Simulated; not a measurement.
**Relaxing ZrB**

Level of theory: DFT PBEsol, scalar-relativistic, plane waves, PAW. Settings: 420 eV cutoff, 16×16×12 k-mesh, Gaussian smearing of 0.10 eV, no spin polarisation.

What was changed: uniaxial strain along c, with a, b and atoms relaxed: +2.0 %.

Command:

```bash
dft run input.yaml --threads 1 --pin off --max-ram 2560MiB --backend cpu --events-out ev --progress --plain --runs-dir out
```

Input:

```yaml
crystal:
  lattice:
    - [2.41894704, 2.41894704, 0.0]
    - [-2.41894704, 2.41894704, 0.0]
    - [0.0, 0.0, 4.9594492076]
  atoms:
    - { symbol: Zr, position: [0.0, 0.0, 0.0] }
    - { symbol: Zr, position: [0.5, 0.5, 0.5] }
    - { symbol: B, position: [0.5, 0.5, 0.0] }
    - { symbol: B, position: [0.0, 0.0, 0.5] }
basis:
  ecutwfc: 420
kpoints:
  mp_grid: { grid: [16, 16, 12] }
hamiltonian:
  xc: pbesol
scf:
  occupations: { method: gaussian, width: 0.1 }
output:
  forces: true
  stress: true
  eigenvalues: true
  write_density: true
  write_potential: true
  elf: true
  volumetric_format: npy
relax:
  adjacent_minimum: "off"
  f_tol: 0.008
  max_steps: 40
  cell: { stress_tol: 0.015, fix: [c, angles] }
```

F is the free energy. Steps run on the plane waves of an earlier cell, but the last one, and at times one on the way, on a freshly chosen basis, so a repeated geometry can differ a little in energy. The held parts of the cell keep their stress, so P needn't end at zero.

Steps:

| step | F − F(1) (eV) | largest force component (eV/Å) | V (Å³/atom) | P (GPa) |
| --- | --- | --- | --- | --- |
| 1 | 0.0000 | 0.000 | 14.510 | -1.42 |
| 2 | -0.0001 | 0.000 | 14.644 | -2.95 |
| 3 | -0.0009 | 0.000 | 14.583 | -2.27 |
| 4 | -0.0010 | 0.000 | 14.583 | -2.27 |

Relaxed structure:

```yaml
crystal:
  lattice:
    - [2.42509, 2.42509, 0.00000]
    - [-2.42509, 2.42509, 0.00000]
    - [0.00000, 0.00000, 4.95945]
  atoms:
    - { symbol: Zr, position: [0.00000, 0.00000, 0.00000] }
    - { symbol: Zr, position: [0.50000, 0.50000, 0.50000] }
    - { symbol: B, position: [0.50000, 0.50000, 0.00000] }
    - { symbol: B, position: [0.00000, 0.00000, 0.50000] }
```

The structure is tetragonal, space group I4/mmm (No. 139). The conventional cell has a = 3.430 Å, b = 3.430 Å, c = 4.959 Å, α = 90.00°, β = 90.00°, γ = 90.00°. Zr (site symmetry 4/mmm) is surrounded by 6 B at 2.43 to 2.48 Å. Around B (site symmetry 4/mmm) lie 6 Zr at 2.43 to 2.48 Å.

The run converged. Time: 66 s on 1 thread of Arm Neoverse V2, with other jobs on the host, peak memory 0.57 GiB.